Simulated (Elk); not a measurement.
# CuI and the effect of the functional

Space group F-43m (No. 216). a = 6.063 Å, b = 6.063 Å, c = 6.063 Å, α = 90.00°, β = 90.00°, γ = 90.00°
```json
{"atom": "I", "site": "4a", "symmetry": "-43m", "x": "0.0000", "y": "0.0000", "z": "0.0000"}
{"atom": "Cu", "site": "4c", "symmetry": "-43m", "x": "0.2500", "y": "0.2500", "z": "0.2500"}
```

Kept alike: task band structure; k mesh 8 × 8 × 8; occupations fermi-dirac, width 0.05 eV; no spin polarisation. Program: Elk, all-electron APW+lo. The mesh is that of the run's cell of 2 atoms. No spin-orbit coupling.

| run | band gap (eV) |
| --- | --- |
| A | 0.936 |
| B | 2.268 |
| C | 1.000 |

Spin-orbit coupling, left out here, moves the band edges of heavy atoms and can close or invert small gaps. Gaps are the smaller of the mesh's and the band path's.

**Question.** The runs differ in the functional alone: LDA; PBEsol; TB-mBJ. Which run is which?

**Answer.** Run A is LDA; run B is TB-mBJ; run C is PBEsol. The band gap runs from 0.936 (LDA) to 2.268 eV (TB-mBJ).

Wall time of the runs with 2 atoms in the input: LDA band structure, 34 s; PBEsol band structure, 40 s; TB-mBJ band structure, 5 min. They ran on 2 threads of Arm Neoverse V1. Launch command: `OMP_NUM_THREADS=2 elk`. Each time covers all that its run computed. The hosts were shared with other jobs, which can slow a run.
